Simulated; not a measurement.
CaCN2: what symmetry allows forces and stress to be

```yaml
crystal:
  lattice:
    - [1.88729, 1.08963, 5.07613]
    - [-1.88729, 1.08963, 5.07613]
    - [0.00000, -2.17926, 5.07613]
  atoms:
    - { symbol: Ca, position: [0.00000, 0.00000, 0.00000] }
    - { symbol: C, position: [0.50000, 0.50000, 0.50000] }
    - { symbol: N, position: [0.40058, 0.40058, 0.40058] }
    - { symbol: N, position: [0.59942, 0.59942, 0.59942] }
```

Level of theory: DFT PBE, scalar-relativistic, plane waves, PAW.

Plane waves to 420 eV, a k mesh through Γ of 9×9×9 on the computed 4-atom cell and Gaussian smearing (0.02 eV); no spin polarisation.

This distorted cell has space group R-3m, with 12 operations.

Q: Without a calculation: in which directions can each atom feel a force?

A: A force must be left unchanged by every operation that keeps its atom in place, so it lies in the space that those operations leave fixed. Atoms that the group maps onto each other feel forces of one size.
| atom | site symmetry | operations at the site | equivalent to atom | allowed force (Cartesian) |
| --- | --- | --- | --- | --- |
| Ca1 | -3m | 12 | 1 | none |
| C2 | -3m | 12 | 2 | none |
| N3 | 3m | 6 | 3 | along (0.00, 0.00, 1.00) |
| N4 | 3m | 6 | 3 | along (0.00, 0.00, 1.00) |

That leaves 1 independent force component of 12. A relaxation in this cell that keeps the symmetry moves the atoms in these directions alone.

Q: And the stress tensor?

A: It must be invariant under the point group, which leaves 2 independent components: yz, xz, xy vanish; xx = yy.

Q: Do the computed values obey this?

A: Yes. Forces (eV/Å):
```
Ca1  0.000  0.000  0.000
C2   0.000  0.000  0.000
N3   0.000  0.000  9.925
N4   0.000  0.000 -9.925
```

Stress (GPa, compression positive, xx yy zz yz xz xy): 5.25 5.25 -68.51 0.00 0.00 0.00. The program imposes the same operations on density, forces and stress, so this confirms the analysis and is no independent test of the calculation.

The PBE single point behind this (4 atoms in its input) took 9.9 s on one thread (processor not recorded). The command was `dft run input.yaml --threads 1 --pin off --max-ram 1331MiB --backend cpu --events-out ev --progress --plain --runs-dir out`. The program was a development build.
